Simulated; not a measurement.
# Calculated gradients and hyperfine constants around a point defect for WS2 with Mn replacing W

Defect: Mn replacing W, neutral cell, 36 atoms; a supercell of WS2 (space group P6_3/mmc) built from an entry of the Crystallography Open Database (COD), with the ions relaxed around the defect (PBE).

Space group Pm (No. 6); a = 6.3600, b = 12.5000, c = 8.4135 Å, β = 100.89°.

| site | Wyckoff | site symmetry | x | y | z |
| --- | --- | --- | --- | --- | --- |
| Mn | 1a | m | 0.0438 | 0.0000 | 0.2155 |
| W2 | 1a | m | 0.3959 | 0.0000 | 0.5574 |
| W3 | 1a | m | 0.7199 | 0.0000 | 0.8886 |
| W4 | 1a | m | 0.5598 | 0.0000 | 0.2246 |
| W5 | 1a | m | 0.8910 | 0.0000 | 0.5566 |
| W6 | 1a | m | 0.2224 | 0.0000 | 0.8895 |
| W7 | 1b | m | 0.7780 | 0.5000 | 0.1112 |
| W8 | 1b | m | 0.1113 | 0.5000 | 0.4443 |
| W9 | 1b | m | 0.4446 | 0.5000 | 0.7778 |
| W10 | 1b | m | 0.2778 | 0.5000 | 0.1112 |
| W11 | 1b | m | 0.6113 | 0.5000 | 0.4444 |
| W12 | 1b | m | 0.9447 | 0.5000 | 0.7778 |
| S13 | 2c | 1 | 0.0557 | 0.3745 | 0.2222 |
| S14 | 2c | 1 | 0.3890 | 0.3744 | 0.5555 |
| S15 | 2c | 1 | 0.7224 | 0.3745 | 0.8889 |
| S16 | 2c | 1 | 0.5556 | 0.3744 | 0.2222 |
| S17 | 2c | 1 | 0.8893 | 0.3745 | 0.5555 |
| S18 | 2c | 1 | 0.2224 | 0.3744 | 0.8890 |
| S19 | 2c | 1 | 0.7827 | 0.8775 | 0.1127 |
| S20 | 2c | 1 | 0.1110 | 0.8812 | 0.4321 |
| S21 | 2c | 1 | 0.4431 | 0.8736 | 0.7792 |
| S22 | 2c | 1 | 0.2674 | 0.8803 | 0.1176 |
| S23 | 2c | 1 | 0.6151 | 0.8743 | 0.4464 |
| S24 | 2c | 1 | 0.9459 | 0.8745 | 0.7789 |

One atom of each set is listed; the run and its k-mesh use a cell of 36 atoms with edges of 6.36, 9.54, 12.50 Å.

The numbers come from a DFT calculation (PBE, plane waves and PAW, scalar-relativistic, collinear spin, 420 eV cutoff, Γ-centred 4×3×2 k-points, Fermi–Dirac smearing 0.01 eV). Start moments as typed (μB): 3 on each Mn, none on the rest.

Conventions: |V_zz| ≥ |V_yy| ≥ |V_xx|, η = (V_xx − V_yy)/V_zz, C_Q = eQV_zz/h.

Moments used: Q(55Mn) = 330.0 mb; Q(33S) = -69.40 mb. A dash for C_Q marks nuclei without such a moment.

A_iso = (2μ₀/3) g_e μB g_N μN ρ_s(0)/(2S h), the Fermi-contact part, from the all-electron spin density at the nucleus; none is given for heavy atoms that carry spin.

The last gradient column comes from a run on the pure host: its own cell of 6 atoms at the same lattice, PBE, 12×12×3 k-points, ions relaxed with PBE. Small differences can come from the two k-meshes.

Problem. List the sites by distance from the defect with their parameters.

Solution. The cell carries 1 unpaired electron (S = 1/2).

```json
{"site": "Mn", "atoms alike": "1", "distance (Å)": "0.00", "V_zz (10²¹ V/m²)": "2.04", "η": "0.05", "C_Q (MHz)": "16.2", "V_zz (η) in the pure host": "W -17.56 (0.00)", "m (μB)": "1.05", "A_iso (MHz)": "-92.7 (55Mn)"}
{"site": "S19", "atoms alike": "2", "distance (Å)": "2.30", "V_zz (10²¹ V/m²)": "-5.70", "η": "0.70", "C_Q (MHz)": "9.56", "V_zz (η) in the pure host": "-4.57 (0.00)", "m (μB)": "-0.01", "A_iso (MHz)": "3.0 (33S)"}
{"site": "S22", "atoms alike": "2", "distance (Å)": "2.32", "V_zz (10²¹ V/m²)": "-5.73", "η": "0.82", "C_Q (MHz)": "9.61", "V_zz (η) in the pure host": "-4.57 (0.00)", "m (μB)": "-0.01", "A_iso (MHz)": "2.0 (33S)"}
{"site": "S20", "atoms alike": "2", "distance (Å)": "2.33", "V_zz (10²¹ V/m²)": "-6.20", "η": "0.93", "C_Q (MHz)": "10.4", "V_zz (η) in the pure host": "-4.57 (0.00)", "m (μB)": "-0.01", "A_iso (MHz)": "0.9 (33S)"}
{"site": "W4", "atoms alike": "1", "distance (Å)": "3.09", "V_zz (10²¹ V/m²)": "-17.90", "η": "0.42", "C_Q (MHz)": "–", "V_zz (η) in the pure host": "-17.56 (0.00)", "m (μB)": "-0.02", "A_iso (MHz)": "20.7 (183W)"}
{"site": "W3", "atoms alike": "1", "distance (Å)": "3.11", "V_zz (10²¹ V/m²)": "-18.45", "η": "0.41", "C_Q (MHz)": "–", "V_zz (η) in the pure host": "-17.56 (0.00)", "m (μB)": "-0.02", "A_iso (MHz)": "23.1 (183W)"}
{"site": "W6", "atoms alike": "1", "distance (Å)": "3.16", "V_zz (10²¹ V/m²)": "-19.67", "η": "0.37", "C_Q (MHz)": "–", "V_zz (η) in the pure host": "-17.56 (0.00)", "m (μB)": "-0.02", "A_iso (MHz)": "32.8 (183W)"}
{"site": "S14", "atoms alike": "2", "distance (Å)": "5.70", "V_zz (10²¹ V/m²)": "-4.55", "η": "0.01", "C_Q (MHz)": "7.64", "V_zz (η) in the pure host": "-4.57 (0.00)", "m (μB)": "0.00", "A_iso (MHz)": "-0.3 (33S)"}
{"site": "W9", "atoms alike": "1", "distance (Å)": "7.86", "V_zz (10²¹ V/m²)": "-17.51", "η": "0.01", "C_Q (MHz)": "–", "V_zz (η) in the pure host": "-17.56 (0.00)", "m (μB)": "0.00", "A_iso (MHz)": "-1.1 (183W)"}
```

The nearest sites are listed, then the nearest (where missing) and the farthest of each element, and those where the tensor moves most or the moment is largest: 9 of 24 sites, with |V_zz| up to 19.36 on the others.

Against the pure host, among the host's own atoms, the gradient tensor moves most on W6 at 3.16 Å, by 4.65 along its most changed direction (V_zz from -17.56 to -19.67); on W9, the farthest listed (7.86 Å), it moves by 0.12.

The impurity has 6 S at 2.30–2.33 Å.

The defect repeats with the cell of 36 atoms, so it feels its images. W4 and W9 lie about as near to a second image as to the first, so V_zz and η there (zeros too) aren't those beside a lone defect. The relaxation keeps the site symmetry m of the start, so the impurity can move only within its mirror plane; a start off the site could end lower. The shape of the repeated cell lowers the symmetry of the defect's site from -6m2 to m, so η and the spread among like neighbours partly reflect the cell. Without spin–orbit coupling the gradients at and beside W can be off by some per cent, at some sites by far more. The run lost most of its start moments on Mn; a state with other moments may lie lower. Where η is near 1 the sign of V_zz means little. Semilocal functionals spread defect spins too far and underestimate core polarisation. Measured constants also hold orbital terms, which on transition-metal ions can be as large as the contact part and opposite in sign. On Mn A_iso is a small difference of large parts, and can be wrong severalfold and even in sign.

Cost: of two timed runs behind this (inputs of 6 to 36 atoms), the shorter needed 1.9 min of wall time and the longer 14 min, on 1 to 4 threads of Arm Neoverse N1 or Intel Xeon Platinum 8488C (Sapphire Rapids). Launch command of the longer: `dft run input.yaml --threads 4 --pin off --max-ram 10240MiB --backend cpu --events-out ev --progress --plain --runs-dir out`. The machines were shared with other jobs. The program was a development build.
